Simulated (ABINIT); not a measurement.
Runs of ABINIT 10.8.3 (patched build) on AlIr. The structure is cubic, space group Pm-3m (No. 221). The conventional cell has a = 2.995 Å, b = 2.995 Å, c = 2.995 Å, α = 90.00°, β = 90.00°, γ = 90.00°. Ir (site symmetry m-3m) has 8 Al at 2.59 Å as nearest neighbours. Al (site symmetry m-3m) is surrounded by 8 Ir at 2.59 Å. The cell comes from a database or a generator and needn't be the stable form of this composition.

| task | level | cell | cutoff (eV) | fine-grid cutoff | gap on the mesh (eV) | pressure (GPa) | V0 of scaled cells (Å³/atom) | B0 (GPa) |
| --- | --- | --- | --- | --- | --- | --- | --- | --- |
| single point | PBEsol | as given | 435 | 870.764 eV | none | -0.9 | - | - |
| equation of state | AM05 | as given | 517 | 1034.03 eV | - | - | (a) | 252 |
| equation of state | r2SCAN | as given | 517 | 1034.03 eV | - | - | 13.44 | 249 |
| equation of state | SCAN | as given | 517 | 1034.03 eV | - | - | (b) | 272 |
| single point | PBEsol | atoms moved at random, drawn with an rms of 0.05 Å | 435 | 870.764 eV | none | -0.8 | - | - |
| band structure | PBEsol | as given | 435 | 870.764 eV | none | -0.9 | - | - |
| equation of state | PBEsol | as given | 517 | 1034.03 eV | - | - | 13.38 | 249 |

Alike in all rows: potentials or basis JTH PAW PBE v2.0; no spin polarisation; k mesh 9 × 9 × 9; smearing fermi-dirac 0.05 eV.

Estimate the missing entries.

(a) 13.31; (b) 13.07.

Caveats: the PAW data sets were made with another functional, which shifts forces and pressure a little; pressures at fixed basis lie under the slope of the energies (some runs); spin-orbit coupling is left out, which moves the levels of the heavy elements (some runs).

A k mesh can miss the band edges, and the runs leave out spin-orbit coupling on Ir.

A gap of «none» marks a metal or a gap under the smearing width.

Wall times with 2 atoms in the input: PBEsol band structure, 16 s; PBEsol single point (2 runs), 11 to 63 s each; AM05 equation of state, 86 s; PBEsol equation of state, 87 s; SCAN equation of state, 3.9 min; r2SCAN equation of state, 4 min. They ran on one thread of Arm Neoverse V1 or Arm Neoverse V2. Launch command: `abinit run.abi > log 2>&1`. Each time covers all that its run computed. The hosts were shared, so the times are rough.
